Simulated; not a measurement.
# Sn7Ir3: what a change does to the field gradients

Base: a COD entry, ions relaxed with PBE at fixed cell.

```
Sn Ir
1.0
    -4.67645    4.67645    4.67645
     4.67645   -4.67645    4.67645
     4.67645    4.67645   -4.67645
Sn Ir
14 6
Direct
  0.50000 0.75000 0.25000
  0.75000 0.50000 0.25000
  0.50000 0.25000 0.75000
  0.25000 0.50000 0.75000
  0.25000 0.75000 0.50000
  0.75000 0.25000 0.50000
  0.33028 0.33028 0.33028
  0.33028 0.00000 0.00000
  0.00000 0.00000 0.66972
  0.00000 0.33028 0.00000
  0.66972 0.00000 0.00000
  0.66972 0.66972 0.66972
  0.00000 0.66972 0.00000
  0.00000 0.00000 0.33028
  0.00000 0.34251 0.34251
  0.34251 0.00000 0.34251
  0.00000 0.65749 0.65749
  0.65749 0.00000 0.65749
  0.34251 0.34251 0.00000
  0.65749 0.65749 0.00000
```

Atom numbers follow the list; atoms alike are taken as one site, whose name carries the number of the first.

All values are calculated (DFT, PBE, plane waves and PAW, scalar-relativistic, 420 eV cutoff, Γ-centred 5×5×5 k-points, Fermi–Dirac smearing 0.05 eV), not measured.

Problem. Variant: atom 14 (Sn) moved by 0.05 Å along (0.000, 0.050, 0.000) Å. What happens to the gradients (10²¹ V/m²)?

Solution. 

```
site   atoms  V_zz base  η base  V_zz variant  η variant
 Sn1    1, 6     -10.59    0.00        -10.60       0.03
 Sn2    2, 4     -10.59    0.00        -10.63       0.01
 Sn3    3, 5     -10.59    0.00        -10.58       0.03
 Sn7   7, 13       1.50    0.00          1.51       0.20
 Sn8       8       1.50    0.00          1.41       0.06
 Sn9       9       1.50    0.00          1.01       0.05
Sn10  10, 12       1.50    0.00          1.51       0.03
Sn11      11       1.50    0.00          1.61       0.11
Sn14      14       1.50    0.00         -2.86       0.02
Ir15  15, 20      -0.68    0.00         -1.01       0.55
Ir16      16      -0.68    0.00         -0.94       0.17
Ir17  17, 19      -0.68    0.00         -0.80       0.07
Ir18      18      -0.68    0.00         -0.72       0.09
```

The largest change of V_zz along a kept axis is on Sn9, from 1.50 to 1.01. The whole tensor moves most on Sn14, by 2.85 along its most changed direction. Where |V_zz| stays above 0.1 and the axes keep their order, η moves most on Ir15, from 0.00 to 0.55. On Sn14 the largest principal value lies along another axis in the second run, so the two V_zz can't be compared directly. The number of symmetry-distinct sites goes from 3 to 13.

At this cell the PBE pressure is 7 GPa, so with PBE the cell would grow if it were relaxed. The run finds no gap above 0.1 eV (a metal, or nearly one), so the gradients can move by 10 % or more with the k-mesh. Spin–orbit coupling is left out, which by the program's warning shifts gradients at and beside heavy atoms such as Ir by some per cent, and by up to a factor of two.
For the variant: The atoms aren't relaxed after the move (largest force 0.5 eV/Å).

Cost: of two timed runs behind this (inputs of 20 atoms), the shorter took 42 s of wall time and the longer 2.5 min, on 4 threads of Arm Neoverse V1. Launch command: `dft run input.yaml --threads 4 --pin off --max-ram 8192MiB --backend cpu --events-out ev --progress --plain --runs-dir out`. The hosts were shared, so the times are rough. The program was a development build.
